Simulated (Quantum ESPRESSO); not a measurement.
Here is a Quantum ESPRESSO 7.5 calculation.

Contents of pw.in:

```
&CONTROL
  calculation = 'scf'
  prefix = 'pwscf'
  outdir = './tmp'
  pseudo_dir = './pseudo'
  tprnfor = .true.
  tstress = .true.
  disk_io = 'nowf'
/
&SYSTEM
  ibrav = 0
  nat = 6
  ntyp = 2
  ecutwfc = 60
  ecutrho = 440
  nbnd = 51
  occupations = 'smearing'
  smearing = 'fd'
  degauss = 0.00367493
/
&ELECTRONS
  conv_thr = 1.2d-09
  electron_maxstep = 120
  mixing_beta = 0.5
/
ATOMIC_SPECIES
Hg   200.5920 Hg_ONCV_PBE-1.0.oncvpsp.upf
S     32.0600 s_pbe_v1.4.uspp.F.UPF
CELL_PARAMETERS angstrom
   4.1450000000    0.0000000000    0.0000000000
  -2.0725000000    3.5896752987    0.0000000000
   0.0000000000    0.0000000000    9.4960000000
ATOMIC_POSITIONS crystal
Hg     0.2802000000    0.2802000000    0.0000000000
Hg     0.0000000000    0.7198000000    0.3333333333
Hg     0.7198000000    0.0000000000    0.6666666667
S      0.5111000000    0.5111000000    0.5000000000
S      0.0000000000    0.4889000000    0.8333333333
S      0.4889000000    0.0000000000    0.1666666667
K_POINTS automatic
8 8 3 0 0 0
```

Potentials or basis: SSSP 1.3 efficiency PBE.

The run is started by

```sh
$ OMP_NUM_THREADS=1 mpirun -n 2 pw.x -nk 2 -in pw.in > pw.out
```

(1) What does it give for the band gap on the k mesh?

(2) Predict the largest force.

(3) Estimate the pressure.

## Answers

(1) 1.41 eV, indirect (least direct gap 1.45 eV).

(2) 0.320 eV/Å.

(3) 4.0 GPa.

Caveat: spin-orbit coupling is left out, which moves the levels of the heavy elements; an odd mesh through Γ misses points on the zone boundary, where band edges often lie.

Run time: the PBE single point behind this (6 atoms in its input) needed 3.7 min of wall time on 2 MPI ranks of Arm Neoverse N1. The host was shared, so the time is rough.
